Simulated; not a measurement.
The following input was run with an electronic-structure code.

```yaml
crystal:
  lattice:
    - [0.0, 2.9681758479, 2.9681758479]
    - [2.9681758479, 0.0, 2.9681758479]
    - [2.9681758479, 2.9681758479, 0.0]
  atoms:
    - { symbol: Bi, position: [0.0, 0.0, 0.0] }
    - { symbol: F, position: [0.5, 0.5, 0.5] }
    - { symbol: F, position: [0.25, 0.25, 0.25] }
    - { symbol: F, position: [0.75, 0.75, 0.75] }
basis:
  ecutwfc: 420
kpoints:
  mp_grid: { grid: [8, 8, 8] }
hamiltonian:
  xc: pbe
  dispersion: d3bj
scf:
  occupations: { method: gaussian, width: 0.02 }
output:
  forces: true
  stress: true
  eigenvalues: true
```

Run as
```bash
dft run input.yaml --threads 1 --pin off --max-ram 2560MiB --backend cpu --events-out ev --progress --plain --runs-dir out
```

All numbers below come from DFT PBE+D3(BJ), scalar-relativistic, plane waves, PAW.

Abridged output:

```
Pseudopotentials: kind: paw
Pseudopotential: Bi, paw, valence charge 15, recommended cutoff 420 eV (normal)
Pseudopotential: F, paw, valence charge 7, recommended cutoff 420 eV (normal)
Functional definition: PBE
Crystal: 4 atoms, lattice volume = 52.300 Å³
Basis set: ecut = 420 eV, 965 PW (Γ), exchange–correlation on 60×60×60 points (8 copies of the dense FFT grid, shifted against one another)
Bands: 22, of which v1, the nominal top of the filled ones, is band 18 counted from 1 (17 counted from 0)
Symmetry: 48 space group operations
Space group: Fm-3m (ITA 225), of the structure as read, at distance tolerance 3.7e-5 Å
k-points: 29 of 512
Initial density: superposition of atomic densities (neutral atoms: chi_scale 0, normalization atom), corrected by the library's trained network
Initial wavefunctions: pseudopotential atomic-orbital guess
Functional: x = pbe(κ = 0.804, μ = 0.21951497), c = pbe(β = 0.06672455)
SCF iter   1: F=—  HF=-14822.525355 eV  |F-HF|=—  |Δ(HF+E_count)|=         —  Δρ=1.39e-3  dr2=6.61e-4  ethr=1.77e-3  ⟨swp⟩=6.2  Hψ=2896  notcnv=0
SCF iter   2: F=—  HF=-14822.526533 eV  |F-HF|=—  |Δ(HF+E_count)|=   1.18e-3  Δρ=6.26e-4  dr2=1.05e-4  ethr=1.84e-6  ⟨swp⟩=2.9  Hψ=1640  notcnv=0
SCF iter   3: F=—  HF=-14822.526845 eV  |F-HF|=—  |Δ(HF+E_count)|=   3.11e-4  Δρ=2.02e-4  dr2=1.17e-5  ethr=2.93e-7  ⟨swp⟩=2.0  Hψ=1139  notcnv=0
SCF iter   4: F=—  HF=-14822.526935 eV  |F-HF|=—  |Δ(HF+E_count)|=   9.05e-5  Δρ=3.47e-5  dr2=3.26e-7  ethr=3.25e-8  ⟨swp⟩=2.0  Hψ=991  notcnv=0
SCF iter   5: F=-14822.526935 eV  HF=-14822.526935 eV  |F-HF|=2.40e-9  |Δ(HF+E_count)|=   3.95e-7  Δρ=1.16e-5  dr2=3.13e-8  ethr=9.07e-10  ⟨swp⟩=2.1  Hψ=955  notcnv=0
SCF iter   6: F=-14822.526936 eV  HF=-14822.526936 eV  |F-HF|=9.57e-10  |Δ(HF+E_count)|=   9.85e-9  Δρ=2.05e-6  dr2=1.11e-9  ethr=8.71e-11  ⟨swp⟩=3.0  Hψ=2520  notcnv=0
SCF 1 converged in 6 iterations: F = -14822.526936 eV  dr2 = 1.11e-9
SCF converged after 6 iterations
Free energy (F): -14822.526936 eV
Harris-Foulkes:  -14822.526936 eV  (|F-HF|=9.57e-10)
Internal energy: -14822.526936 eV  (E = F + TS)
E sigma→0 (E₀):  -14822.526936 eV
Fermi energy:    9.014754 eV
--- Per-component energies (eV) ---
  E_band       = -138.619580
  E_kinetic    = 913.882667
  E_local      = -2680.445237  (includes V_loc(G=0)·N_el)
  E_nonlocal   = 784.716317
  E_hartree    = 888.580962
  E_xc         = -390.604719
  E_vxc        = -450.456496  (∫ρ·V_xc dr)
  E_paw        = -11263.180664  (= ΣΔE_a)
  E_vpaw       = -483.484916  (= ΣTr[D̂ρ^β])
  E_aug_tail   = 0.005995  (compensation charges beyond the density's cutoff)
  E_ewald      = -3074.781311
  E_disp       = -0.700945  (pairwise vdW)
  E_smearing   =  0.000000  (= −TS)
--- Forces (eV/Å), atoms counted from 1 ---
  atom   1  Bi     0.00000000     0.00000000     0.00000000
  atom   2  F      0.00000000     0.00000000     0.00000000
  atom   3  F      0.00000000     0.00000000     0.00000000
  atom   4  F      0.00000000     0.00000000     0.00000000
--- Stress (GPa, compression-positive) ---
      -10.128112       0.000000       0.000000
        0.000000     -10.128112       0.000000
        0.000000       0.000000     -10.128112
  P = ⅓ Tr σ = -10.1281 GPa (-101.281 kbar)
--- Band table (eV; the first three rows and the last of 29) ---
  k-point 0: bands = ["-14.8815", "-14.8815", "-14.8815", "-14.8593", "-14.8593", "-14.4882", "-13.6630", "-11.7416", "-0.7377", "4.1579", "4.1579", "4.1579", "4.5962", "4.5962", "4.5962", "6.2984", "6.2984", "6.2984", "12.5071", "12.5071", "12.5071", "20.6309"]
  k-point 1: bands = ["-14.9214", "-14.8795", "-14.8795", "-14.8594", "-14.8594", "-14.4374", "-13.6348", "-11.7613", "-0.9011", "3.9072", "4.0981", "4.0981", "4.5427", "4.5427", "4.8306", "6.4141", "6.4141", "6.6431", "12.1693", "12.4710", "12.4710", "20.8744"]
  k-point 2: bands = ["-15.0168", "-14.8761", "-14.8761", "-14.8578", "-14.8578", "-14.2855", "-13.5947", "-11.8102", "-1.2943", "3.6897", "3.9890", "3.9890", "4.4046", "4.4046", "5.3611", "6.6677", "6.6677", "7.0059", "11.6196", "12.4027", "12.4027", "21.4613"]
  k-point 28: bands = ["-15.0562", "-15.0562", "-14.8804", "-14.8552", "-14.8526", "-13.6954", "-13.6954", "-11.9228", "-2.1027", "3.0924", "3.5051", "3.5051", "5.1771", "5.2369", "5.2525", "6.8347", "6.8347", "7.2118", "12.1576", "12.1576", "12.9051", "20.3141"]
```

The run converged.

The run took 1.5 s on 1 thread of Arm Neoverse V2, with other jobs on the host, peak memory 0.31 GiB.

Spin–orbit coupling is left out, which can shift energies with elements as heavy as these.